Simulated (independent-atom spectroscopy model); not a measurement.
k-ratios are calculated against notional pure-element standards by Monte Carlo with 8000 tracks; absorption is included, secondary fluorescence is not, and H to Be give no line.

Task: At 20 keV and take-off angle 52.5° a compound of density 2.909 g/cm³ gives the k-ratios Na Kα 0.158, Mg Kα 0.150, As Lα 0.488. It holds only these elements. What is its simplest formula?

Result: The composition follows by iterating the matrix correction: NaMgAs, with mass fractions Na 18.8 %, Mg 19.9 %, As 61.3 %. The matrix corrections, mass fraction over k-ratio, are Na 1.19, Mg 1.33, As 1.26; the escaping fractions of the generated X-rays are Na 0.60, Mg 0.55, As 0.57.

Run: 0.82 s of CPU time on 1 thread of Intel(R) Xeon(R) Processor @ 2.60GHz (shared host), peak memory 0.87 GiB. The time includes the standards where they had not yet been cached.
